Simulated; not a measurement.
**FeRh: constraining the magnetisation**

The cell (2 atoms) is FeRh as an experimental structure (space group Pm-3m). Source: COD entry 1541194; it may be a high-temperature, high-pressure or metastable form.

```
Rh Fe
1.0
     2.99300    0.00000    0.00000
     0.00000    2.99300    0.00000
     0.00000    0.00000    2.99300
Rh Fe
1 1
Direct
  0.50000 0.50000 0.50000
  0.00000 0.00000 0.00000
```

Site labels below count the atoms in this order, from 1.

These are results of DFT, PBEsol, PAW, plane waves, scalar-relativistic, not measurements.

```yaml
plane_wave_cutoff: 420 eV
k_point_mesh: 10×10×10 (Γ-centred)
occupations: Fermi–Dirac smearing, 0.1 eV
valence_electrons: 33
```

Moments by site are taken inside atomic spheres; the rest lies between them.

The total moment of the cell is held fixed (separate Fermi levels for the two spins), shared at the start among the Rh, Fe atoms with one sign; no search for lower states follows. Energies are free energies per cell above the lowest run, the runs with a free moment included. Each row is one local solution, which need not be the lowest state at that M. The run at M = 0 starts without moments and gives the spin-unpolarised solution; a state with cancelling moments wasn't tried, and may lie lower. The program warns that the SCF threshold is loose for stress, so pressures can be off by 0.1 GPa or more.

The run at M = 3.34 μB took 10 s on 2 threads of x86-64 server CPU (shared host), peak memory 0.36 GiB.

| fixed M (μB/cell) | F − F(lowest) (meV/cell) | moments of Rh1 Fe2 (μB) | absolute moment (μB) | pressure (GPa) |
| --- | --- | --- | --- | --- |
| 0.00 | 940 | 0.00 0.00 | 0.00 | -22.1 |
| 0.83 | 775 | -0.32 1.20 | 1.59 | -19.4 |
| 1.67 | 538 | -0.16 1.86 | 2.10 | -16.8 |
| 2.50 | 328 | 0.19 2.33 | 2.62 | -14.1 |
| 3.34 | 132 | 0.62 2.74 | 3.45 | -10.9 |
| 4.17 | 1 | 1.00 3.16 | 4.26 | -5.9 |
| 5.00 | 397 | 1.36 3.48 | 5.00 | 1.7 |
| 5.84 | 1692 | 1.72 3.70 | 5.84 | 14.5 |
| 6.67 | 3840 | 2.04 3.94 | 6.67 | 31.4 |

The lowest fixed-moment run is the one at M = 4.17 μB (1 meV). With the constraint released: “parallel moments scaled by 0.1, free total moment [Rh1 0.10, Fe2 0.40 μB]” ends at 4.21 μB, 0 meV; “parallel moments, free total moment [Rh1 1.00, Fe2 4.00 μB]” ends at 4.21 μB, 0 meV. No free run was started from the rows with opposed moments, so the zero need not be the lowest state of the cell. At M = 0.83 μB the absolute moment far exceeds M, as opposite spins partly cancel within or between atoms, so the M = 0 row needn't join the others.
